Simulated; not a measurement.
BP: equation of state with PBEsol

Crystal: BP.

```
CELL_PARAMETERS angstrom
3.18832 0.00000 0.00000
-1.59416 2.76116 0.00000
0.00000 0.00000 5.29007
ATOMIC_POSITIONS crystal
P 0.33333 0.66667 0.37459
P 0.66667 0.33333 0.87459
B 0.33333 0.66667 0.00041
B 0.66667 0.33333 0.50041
```

Measurements of this composition are mostly on another form, of space group No. 216.

```
Program             : unnamed code
Task                : equation of state
Functional          : PBEsol
Potentials or basis : all-electron LAPW, scalar-relativistic
Basis error allowed : 0.002 eV/atom
k mesh              : 10 × 10 × 5
Occupations         : fermi-dirac, width 0.05 eV
Spin                : no spin polarisation
```

```
Equilibrium volume                        : 11.54 Å³/atom
Bulk modulus at fixed shape and positions : 170 GPa
Pressure derivative of the bulk modulus   : 3.8
```

Energy against volume, from the lowest point:
```tsv
volume (Å³/atom)	energy (meV/atom)
10.944	17.19
11.177	5.83
11.410	0.28
11.643	0.00
11.876	4.49
12.108	13.33
12.341	26.09
```

All runs of the series together: 60 s on 2 threads of Arm Neoverse V1 (shared host).

Caveat: the cell was scaled at fixed shape and fractional positions, which overstates the stiffness of a crystal with free parameters, most of all of layers and chains.
